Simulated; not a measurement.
## A point defect in CdTe

Method: DFT PBE, scalar-relativistic, plane waves, PAW. Run with 420 eV cutoff, 2×2×2 k-mesh, shifted by half a step, Gaussian smearing of 0.01 eV, collinear spin.

Host crystal, relaxed:

```
Cd Te
1.0
     2.33826   -4.04665    0.00000
     2.33826    4.04665    0.00000
     0.00000    0.00000    7.66661
Cd Te
2 2
Direct
  0.83371 0.16629 0.00024
  0.16629 0.83371 0.50024
  0.16710 0.83290 0.87476
  0.83290 0.16710 0.37476
```

Supercell of 32 atoms, rows in host cell vectors: -1 1 1; 1 -1 1; 2 2 -1. Atoms relax at the host's cell from a start displaced at random by 0.05 Å near the defect, so other minima may exist. The cell is small, so energies carry finite-size errors of tenths of an eV. The host's Kohn–Sham gap is 0.61 eV. Atoms are taken from and returned to the elements' standard states. Charged cells are corrected for image charges with the computed static dielectric tensor (mean 12.0) and aligned with the host's potential at far atoms (alignment terms reach 0.14 eV; the program doubts the alignment in some charges, where it is up to 0.14 eV). No band-filling term is added, and the Fermi level counts from the host's valence band top.

Spin-orbit coupling is left out, which matters for the bands and energies of heavy elements.

The defect is a foreign atom on a Cd site at (0.834, 0.166, 0.000) of the host cell.

| charge | E_f at the valence band top (eV) | over the neutral state (eV) | moment (μB) | largest move (Å) | atoms near the site |
| --- | --- | --- | --- | --- | --- |
| +1 | 1.46 | -0.22 | 3.00 | 0.21 | 2 Te at 2.68 Å, 2 Te at 2.69 Å |
| 0 | 1.67 | 0.00 | 4.00 | 0.16 | 3 Te at 2.73 Å, 1 Te at 2.75 Å |
| -1 | 2.60 | 0.93 | 5.00 | 0.12 | 4 Te at 2.76 Å |

Among the charges computed the stable one is +1 at the valence band top, changing to 0 at 0.22 eV. In charge -1 the extra carrier would gain by moving to a band edge of the host, so it isn't bound in the gap. In charge 0 the cell has partly filled bands: a level of the defect may be part filled, the carrier may sit in the host's bands, or levels may cross between the k points, so transitions that involve it are doubtful.

(1) Which element is it? Judge by the nearest distance in charge 0 and covalent radii.
A. Nb
B. W
C. Cr
D. Cs
E. O

Answers

(1) C. The nearest neighbour is Te at 2.73 Å, and the summed covalent radii with Te are 2.77 Å for Cr, 3.82 Å for Cs, 3.02 Å for Nb, 2.04 Å for O, 3.00 Å for W, so Cr fits best. Bonds can miss such sums by a tenth of an ångström or more.

This wurtzite form isn't the usual stable structure of the compound.

Timing: 7 of the runs behind this (inputs of 2 to 32 atoms) took 10 s to 4.4 min of wall time each (median 18 s), on 1 to 4 threads of AMD EPYC 9R45 (Zen 5) or Intel Xeon 6975P-C (Granite Rapids), where recorded. For example: PBE single point, 18 s on 4 threads; PBE relaxation (3 runs), 3.5 to 4.4 min each on 4 threads. Launch command of the longest: `dft run input.yaml --threads 4 --pin off --max-ram 10240MiB --backend cpu --events-out ev --progress --plain --runs-dir out`. The times give a sense of scale, and aren't a controlled comparison. Some machines were shared with other jobs. The program was a development build.
